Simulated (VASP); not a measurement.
# MgSi (Cm) in VASP: single point with PBEsol

Aim: the single point of MgSi with PBEsol.

All numbers are computed with VASP 6.6.1; they aren't measurements. Logs are shortened: lines on timing, memory, paths and dates and some standing lists are left out, and cuts for length are marked.

### 1 The cell of the first run

It takes space group Cm (No. 8, monoclinic). Conventional cell: a = 10.424 Å, b = 3.181 Å, c = 7.408 Å, α = 90.00°, β = 110.47°, γ = 90.00°. Mg (site symmetry m) is surrounded by 6 Si at 2.81 to 2.94 Å and 6 Mg at 3.14 to 3.22 Å. Mg (site symmetry m) has 7 Si at 2.84 to 2.92 Å and 5 Mg at 3.18 to 3.26 Å as nearest neighbours. Mg (site symmetry m) is surrounded by 7 Si at 2.86 to 2.91 Å and 5 Mg at 3.14 to 3.26 Å. Around Si (site symmetry m) lie 7 Mg at 2.84 to 2.91 Å and 3 Si at 3.18 Å. Around Si (site symmetry m) lie 6 Mg at 2.86 to 2.92 Å and 4 Si at 3.10 to 3.18 Å. Around Si (site symmetry m) lie 7 Mg at 2.81 to 2.94 Å and 5 Si at 3.10 to 3.18 Å.

The cell comes from a database or a generator and needn't be the stable form of this composition.

### 2 Single point, PBEsol (Sn replaced by Si, lengths x 0.940, strained and moved within the space group)

The input, INCAR:

```
ALGO = Normal
EDIFF = 1E-6
ENCUT = 520
GGA = PS
ISIF = 2
ISMEAR = 0
LASPH = True
LCHARG = True
LELF = True
LREAL = False
LVHAR = True
LWAVE = False
NBANDS = 18
NELM = 100
PREC = Accurate
SIGMA = 0.1
```

The input, KPOINTS:

```
k-points
0
Gamma
  6 6 4
```

The input, POSCAR:

```
MgSi
1.0
    5.2119103594     -1.5906025725      0.0000000000
    5.2119103594      1.5906025725      0.0000000000
   -2.5914607341      0.0000000000      6.9404370825
Mg Si
3 3
Direct
    0.0233430000      0.0233430000      0.0060224700
    0.3889151700      0.3889151700      0.2731053900
    0.3133992000      0.3133992000      0.6644435300
    0.6725361900      0.6725361900      0.3294303800
    0.0273033700      0.0273033700      0.6167929200
    0.7411720700      0.7411720700      0.9435373000
```

Potentials or basis: VASP PAW PBE potentials, release 64 (Mg, Si).

The run is started by

```sh
> cat potpaw_PBE.64/Mg/POTCAR potpaw_PBE.64/Si/POTCAR > POTCAR
> mpirun -np 1 vasp_std > vasp.out
```

OUTCAR:

```text
EDIFF = 1E-6
   ENCUT = 520
   GGA = PS
   ISIF = 2
   ISMEAR = 0
   LASPH = True
   LREAL = False
   NELM = 100
   PREC = Accurate

 ion  position               nearest neighbor table
   1  0.023  0.023  0.006-   6 2.81   4 2.84   4 2.84   5 2.90   6 2.94   6 2.94   3 3.14   3 3.14
                             2 3.22   2 3.22   2 3.63
   2  0.389  0.389  0.273-   4 2.84   6 2.87   6 2.87   4 2.91   4 2.91   5 2.92   5 2.92   1 3.22
                             1 3.22   3 3.26   1 3.63
   3  0.313  0.313  0.664-   5 2.86   5 2.86   5 2.88   4 2.88   4 2.88   6 2.91   6 2.91   1 3.14
                             1 3.14   2 3.26
   4  0.673  0.673  0.329-   2 2.84   1 2.84   1 2.84   3 2.88   3 2.88   2 2.91   2 2.91
   5  0.027  0.027  0.617-   3 2.86   3 2.86   3 2.88   1 2.90   2 2.92   2 2.92   6 3.10   6 3.10

   6  0.741  0.741  0.944-   1 2.81   2 2.87   2 2.87   3 2.91   3 2.91   1 2.94   1 2.94   5 3.10
                             5 3.10

  LATTYP: Found a base centered monoclinic cell.
 ALAT       =    10.4238207188
 B/A-ratio  =     0.3051860955
 C/A-ratio  =     0.7107244055
 COS(beta)  =    -0.3497973142

  Lattice vectors:

 A1 = (   5.2119103594,  -1.5906025725,   0.0000000000)
 A2 = (   5.2119103594,   1.5906025725,   0.0000000000)
 A3 = (  -2.5914607341,   0.0000000000,   6.9404370825)

Analysis of symmetry for initial positions (statically):
=====================================================================
 Subroutine PRICEL returns:
 Original cell was already a primitive cell.

 Routine SETGRP: Setting up the symmetry group for a
 base centered monoclinic supercell.

 Subroutine GETGRP returns: Found  2 space group operations
 (whereof  2 operations were pure point group operations)
 out of a pool of  4 trial point group operations.

The static configuration has the point symmetry C_1h.

Analysis of symmetry for dynamics (positions and initial velocities):
=====================================================================
 Subroutine PRICEL returns:
 Original cell was already a primitive cell.

 Routine SETGRP: Setting up the symmetry group for a
 base centered monoclinic supercell.

 Subroutine GETGRP returns: Found  2 space group operations
 (whereof  2 operations were pure point group operations)
 out of a pool of  4 trial point group operations.

The dynamic configuration has the point symmetry C_1h.

 Subroutine INISYM returns: Found  2 space group operations
 (whereof  2 operations are pure point group operations),
 and found     1 'primitive' translations

----------------------------------------------------------------------------------------

                                     Primitive cell

  volume of cell :     115.0735

  direct lattice vectors                    reciprocal lattice vectors
     5.211910359 -1.590602572  0.000000000     0.095934114 -0.314346279  0.035820437
     5.211910359  1.590602572  0.000000000     0.095934114  0.314346279  0.035820437
    -2.591460734  0.000000000  6.940437082     0.000000000  0.000000000  0.144083145

  length of vectors
     5.449222526  5.449222526  7.408463784     0.330605567  0.330605567  0.144083145

  position of ions in fractional coordinates (direct lattice)
     0.023343000  0.023343000  0.006022470
     0.388915170  0.388915170  0.273105390
     0.313399200  0.313399200  0.664443530
     0.672536190  0.672536190  0.329430380
     0.027303370  0.027303370  0.616792920
     0.741172070  0.741172070  0.943537300

  ion indices of the primitive-cell ions
   primitive index   ion index
                 1           1
                 2           2
                 3           3
                 4           4
                 5           5
                 6           6

----------------------------------------------------------------------------------------

 KPOINTS: k-points

Automatic generation of k-mesh.
 Grid dimensions read from file:
 generate k-points for:    6    6    4

 Generating k-lattice:

  Cartesian coordinates                     Fractional coordinates (reciprocal lattice)
     0.015989019 -0.052391046  0.005970073     0.166666667  0.000000000 -0.000000000
     0.015989019  0.052391046  0.005970073     0.000000000  0.166666667 -0.000000000
     0.000000000  0.000000000  0.036020786     0.000000000  0.000000000  0.250000000

  Length of vectors
     0.055100928  0.055100928  0.036020786

  Shift w.r.t. Gamma in fractional coordinates (k-lattice)
     0.000000000  0.000000000  0.000000000

 Subroutine IBZKPT returns following result:
 ===========================================

 Found     47 irreducible k-points:

 Following reciprocal coordinates:
            Coordinates               Weight
  0.000000  0.000000  0.000000      1.000000
  0.166667  0.000000 -0.000000      4.000000
  0.333333  0.000000  0.000000      4.000000
  0.500000  0.000000  0.000000      2.000000
  0.166667  0.166667  0.000000      2.000000
  0.333333  0.166667  0.000000      4.000000
[... 16 lines left out ...]
 -0.333333  0.166667  0.250000      4.000000
 -0.166667  0.166667  0.250000      4.000000
 [... further k-points ...]
   k-points           NKPTS =     47   k-points in BZ     NKDIM =     47   number of bands    NBANDS=     18
   number of dos      NEDOS =    301   number of ions     NIONS =      6
   total plane-waves  NPLWV =  98784
   dimension x,y,z NGX =    42 NGY =   42 NGZ =   56
   dimension x,y,z NGXF=    84 NGYF=   84 NGZF=  112
   ions per type =               3   3
   NGX,Y,Z   is equivalent  to a cutoff of  12.81, 12.81, 12.57 a.u.
   NGXF,Y,Z  is equivalent  to a cutoff of  25.63, 25.63, 25.13 a.u.
 SYSTEM =  unknown system
   PREC   = accura    normal or accurate (medium, high low for compatibility)
   ISTART =      0    job   : 0-new  1-cont  2-samecut
   ICHARG =      2    charge: 1-file 2-atom 10-const
   ISPIN  =      1    spin polarized calculation?
   LNONCOLLINEAR =      F non collinear calculations
   LSORBIT =      F    spin-orbit coupling
   LASPH  =      T    aspherical Exc in radial PAW
   ENCUT  =  520.0 eV  38.22 Ry    6.18 a.u.  10.13 10.13 13.77*2*pi/ulx,y,z
   NELM   =    100;   NELMIN=  2; NELMDL= -5     # of ELM steps
   EDIFF  = 0.1E-05   stopping-criterion for ELM
   LREAL  =      F    real-space projection
   EDIFFG = 0.1E-04   stopping-criterion for IOM
   NSW    =      0    number of steps for IOM
   IBRION =     -1    ionic relax: 0-MD 1-quasi-New 2-CG
   NFREE  =      0    steps in history (QN), initial steepest desc. (CG)
   ISIF   =      2    stress and relaxation
   ISYM   =      2    0-nonsym 1-usesym 2-fastsym
   POTIM  = 0.5000    time-step for ionic-motion
   TEBEG  =    0.0;   TEEND  =   0.0 temperature during run
   PSTRESS=    0.0 pullay stress
   NELECT =      18.0000    total number of electrons
   NUPDOWN=      -1.0000    fix difference up-down
   EMIN   =  10.00;   EMAX   =-10.00  energy-range for DOS
   EFERMI =   0.00;   METHOD = LEGACY
   ISMEAR =     0;   SIGMA  =   0.10  broadening in eV -4-tet -1-fermi 0-gaus
   EFERMI_NEDOS =   21; number of points for ismear=-14 and -15
   IALGO  =     38    algorithm
   IMIX   =      4    mixing-type and parameters
     AMIX     =   0.40;   BMIX     =  1.00
     AMIX_MAG =   1.60;   BMIX_MAG =  1.00
  volume/ion in A,a.u.               =      19.18       129.43
  Fermi-wavevector in a.u.,A,eV,Ry     =   0.882078  1.666886 10.586180  0.778062
  Thomas-Fermi vector in A             =   2.002661
   LORBIT       =      0    0 simple, 1 ext, 2 COOP (PROOUT), +10 PAW based schemes
   GGA     = PS    functional components
   LHFCALC =     F    Hartree Fock is set to
   AEXX    =    0.0000 exact exchange contribution
   IVDW    =     0    specifies the selected vdW correction
   LEPSILON=     F    determine dielectric tensor
   LRPA    =     F    only Hartree local field effects (RPA)
 non-spin polarized calculation
 Gauss-broadening in eV      SIGMA  =   0.10
  energy-cutoff  :      520.00
  volume of cell :      115.07
 maximum number of plane-waves:      3113
 NGX is ok and might be reduce to    42
   NGX = 21   NGY = 21   NGZ = 27

 number of electron      18.0000000 magnetization

 Free energy of the ion-electron system (eV)
  ---------------------------------------------------
  ext. energy  EPLUGINS =         0.00000000
  ---------------------------------------------------
  free energy    TOTEN  =       -21.35884106 eV

  energy without entropy =      -21.34325626  energy(sigma->0) =      -21.35104866

 E-fermi :   5.0498     XC(G=0):  -9.5980

 val. band max:        5.0331898776   @ k =  -0.3333   0.1667   0.2500
 cond. band min:       5.0519533658   @ k =   0.5000   0.3333   0.5000
 fundamental gap:      0.0187634882
 Fermi energy:         5.0498279828

 k-point     1 :       0.0000    0.0000    0.0000
  band No.  band energies     occupation
      1      -5.4046      2.00000
      2      -3.0309      2.00000
      3      -2.6781      2.00000
      4       1.0059      2.00000
      5       1.2580      2.00000
      6       1.4880      2.00000
[... 10 lines left out ...]
     17      11.1444      0.00000
     18      12.0393      0.00000

 k-point     2 :       0.1667    0.0000   -0.0000
  band No.  band energies     occupation
      1      -4.9857      2.00000
      2      -2.7282      2.00000
      3      -2.2647      2.00000
      4       0.8788      2.00000
      5       1.2425      2.00000
      6       2.3919      2.00000
[... 10 lines left out ...]
     17       9.9017      0.00000
     18      10.7372      0.00000

 k-point     3 :       0.3333    0.0000    0.0000
  band No.  band energies     occupation
      1      -3.7681      2.00000
      2      -1.8057      2.00000
      3      -1.2631      2.00000
      4       1.3957      2.00000
      5       1.7804      2.00000
      6       1.9629      2.00000
[... 10 lines left out ...]
     17       9.8102      0.00000
     18      10.3511      0.00000

 k-point     4 :       0.5000    0.0000    0.0000
  band No.  band energies     occupation
      1      -2.3108      2.00000
      2      -1.4618      2.00000
      3      -0.6195      2.00000
      4       0.7552      2.00000
      5       1.3959      2.00000
      6       1.8302      2.00000
[... 10 lines left out ...]
     17       8.9088      0.00000
     18       9.8608      0.00000

 k-point     5 :       0.1667    0.1667    0.0000
  band No.  band energies     occupation
      1      -5.2657      2.00000
      2      -3.2073      2.00000
      3      -2.5536      2.00000
      4      -0.0303      2.00000
      5       0.4532      2.00000
      6       2.7492      2.00000
[... 10 lines left out ...]
     17      10.8104      0.00000
     18      12.2426      0.00000

 k-point     6 :       0.3333    0.1667    0.0000
  band No.  band energies     occupation
      1      -4.7189      2.00000
      2      -2.9439      2.00000
      3      -2.2672      2.00000
      4      -0.0159      2.00000
      5       0.5906      2.00000
      6       3.4451      2.00000
[... 307 lines left out ...]
 k-point    21 :       0.3333    0.1667    0.2500
  band No.  band energies     occupation
      1      -4.4123      2.00000
      2      -3.7389      2.00000
      3      -2.0463      2.00000
      4       0.5991      2.00000
      5       1.7233      2.00000
      6       2.0785      2.00000
[... 10 lines left out ...]
     17      10.6405      0.00000
     18      11.9153      0.00000

 k-point    22 :       0.5000    0.1667    0.2500
  band No.  band energies     occupation
      1      -3.1136      2.00000
      2      -2.6389      2.00000
      3      -1.4070      2.00000
      4       1.2657      2.00000
      5       1.6744      2.00000
      6       2.3862      2.00000
[... 10 lines left out ...]
     17      10.0035      0.00000
     18      10.3483      0.00000

 k-point    23 :      -0.3333    0.1667    0.2500
  band No.  band energies     occupation
      1      -2.2356      2.00000
      2      -1.4109      2.00000
      3      -0.8210      2.00000
      4       0.5386      2.00000
      5       1.1241      2.00000
      6       1.9491      2.00000
[... 10 lines left out ...]
     17       9.6115      0.00000
     18      10.1707      0.00000

 k-point    24 :      -0.1667    0.1667    0.2500
  band No.  band energies     occupation
      1      -3.7338      2.00000
      2      -2.4658      2.00000
      3      -0.6355      2.00000
      4       2.0937      2.00000
      5       2.3427      2.00000
      6       2.4016      2.00000
[... 10 lines left out ...]
     17       9.5990      0.00000
     18      10.4742      0.00000

 [... further k-points ...]

------------------------ aborting loop because EDIFF is reached ----------------------------------------

  FORCE on cell =-STRESS in cart. coord.  units (eV):
  Direction    XX          YY          ZZ          XY          YZ          ZX
  --------------------------------------------------------------------------------------
  -------------------------------------------------------------------------------------
  Total       -2.3693284     -3.5451482     -2.6713239      0.0000000      0.0000000     -0.0660056
  in kB      -32.9883357    -49.3593631    -37.1930419      0.0000000      0.0000000     -0.9190007
  external PRESSURE =     -39.8469136 kB  Pullay stress =       0.0000000 kB

 VOLUME and BASIS-vectors are now :
 -----------------------------------------------------------------------------
  energy-cutoff  :      520.00
  volume of cell :      115.07
      direct lattice vectors                 reciprocal lattice vectors
     5.211910359 -1.590602572  0.000000000     0.095934114 -0.314346279  0.035820437
     5.211910359  1.590602572  0.000000000     0.095934114  0.314346279  0.035820437
    -2.591460734  0.000000000  6.940437082     0.000000000  0.000000000  0.144083145

 POSITION                                       TOTAL-FORCE (eV/Angst)
 -----------------------------------------------------------------------------------
      0.22772      0.00000      0.04180         0.312036      0.000000      0.037569
      3.34624      0.00000      1.89547        -0.042387      0.000000      0.114715
      1.54494      0.00000      4.61153        -0.194237      0.000000     -0.139804
      6.15669      0.00000      2.28639        -0.074782      0.000000     -0.080461
     -1.31379      0.00000      4.28081         0.203933      0.000000      0.327018
      5.28070      0.00000      6.54856        -0.204564      0.000000     -0.259036
 -----------------------------------------------------------------------------------
    total drift:                               -0.000162      0.000000     -0.000228

  FREE ENERGIE OF THE ION-ELECTRON SYSTEM (eV)
  ---------------------------------------------------
  free  energy   TOTEN  =       -21.3588410609 eV

  energy  without entropy=      -21.3432562618  energy(sigma->0) =      -21.35104866
```

Run time: 100 s. Hardware: 1 thread of Intel Xeon Platinum 8559C (Emerald Rapids), shared host; peak memory 0.33 GiB.

Results:

```yaml
Free_energy: -21.3588 eV
Pressure: -4.0 GPa
Largest_force: 0.385 eV/Å
Band_gap_on_the_k_mesh: none (metal or under the smearing width)
```

Forces in eV/Å, atoms in the order of the input:
```
Mg   0.312  0.000  0.038
Mg  -0.042  0.000  0.115
Mg  -0.194  0.000 -0.140
Si  -0.075  0.000 -0.080
Si   0.204  0.000  0.327
Si  -0.205  0.000 -0.259
```

Stress tensor (GPa, compression positive):
```
-3.30  0.00 -0.09
 0.00 -4.94  0.00
-0.09  0.00 -3.72
```

Caveat: the PAW data sets were made with another functional, which shifts forces and pressure a little.
